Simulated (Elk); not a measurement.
Sb: equation of state with PBEsol

The system is Sb.

```
Sb
1.0
     0.00000    2.37124    2.37124
     2.37124    0.00000    2.37124
     2.37124    2.37124    0.00000
Sb
1
Direct
  0.00000 0.00000 0.00000
```

This isn't the form of Sb at room conditions, which is rhombohedral.

```
Program             : Elk 11.2.3 (patched build)
Task                : equation of state
Functional          : PBEsol
Potentials or basis : APW+lo converged
rgkmax              : 10
k mesh              : 10 × 10 × 10
Occupations         : fermi-dirac, width 0.05 eV
Spin                : no spin polarisation
Muffin-tin radii    : Sb 2.6 bohr
gmaxvr              : 20
lmaxapw             : 10
lmaxo               : 8
nrmtscf             : 1.5
nxlo                : 2
lorbcnd             : yes
nempty              : 8
epspot              : 1e-06
epsengy             : 1e-05
maxscl              : 120
tforce              : yes
```

```yaml
Equilibrium_volume: 26.15 Å³/atom
Bulk_modulus: 64 GPa
Pressure_derivative_of_the_bulk_modulus: "3.6 (rough: it moves with the points fitted)"
```

Energy against volume, from the lowest point:
| volume (Å³/atom) | energy (meV/atom) |
| --- | --- |
| 25.066 | 9.59 |
| 25.599 | 2.39 |
| 26.133 | 0.00 |
| 26.666 | 1.98 |
| 27.199 | 7.82 |
| 27.733 | 17.32 |
| 28.266 | 30.15 |

All runs of the series together: 87 s on 2 threads of Arm Neoverse V2 (shared host).

The run has no spin-orbit coupling, so splittings on Sb are missing.
